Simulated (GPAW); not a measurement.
The system is HgF2.

```
Hg F
1.0
     0.00000    2.77000    2.77000
     2.77000    0.00000    2.77000
     2.77000    2.77000    0.00000
Hg F
1 2
Direct
  0.00000 0.00000 0.00000
  0.75000 0.75000 0.75000
  0.25000 0.25000 0.25000
```

```yaml
Program: GPAW 26.7.0
Task: single point
Functional: PBEsol
Potentials_or_basis: PAW data sets generated in the run's folder for this functional
Cutoff: 800 eV
Basis: pw
k_mesh: 8 × 8 × 8
Occupations: fermi-dirac, width 0.05 eV
Spin: no spin polarisation
```

On this cell: pressure -1.0 GPa; largest force zero by symmetry; band gap on the k mesh 0.95 eV, direct.

The same run follows on a disturbed copy (atoms moved at random, drawn with an rms of 0.05 Å):

```
Hg F
1.0
     0.00000    2.77000    2.77000
     2.77000    0.00000    2.77000
     2.77000    2.77000    0.00000
Hg F
1 2
Direct
  0.98158 0.00135 0.00099
  0.75541 0.74849 0.74728
  0.25598 0.25760 0.24330
```

What changes?

The energy moves by +6.0 meV/atom; pressure -0.6 GPa; largest force 0.390 eV/Å; band gap on the k mesh 0.93 eV, direct.

Forces in eV/Å, atoms in the order of the input:
```
Hg  -0.059  0.226  0.313
F    0.020 -0.123 -0.094
F    0.039 -0.103 -0.218
```

Stress tensor (GPa, compression positive):
```
-0.47 -0.12 -0.05
-0.12 -0.58  0.25
-0.05  0.25 -0.66
```

Caveats: spin-orbit coupling is left out, which moves the levels of the heavy elements.

Cost: of two timed runs behind this (PBEsol single point; inputs of 3 atoms), the shorter took 49 s of wall time and the longer 6.5 min, on one thread of Intel Xeon Platinum 8259CL (Skylake/Cascade Lake). The hosts were shared, so the times are rough.
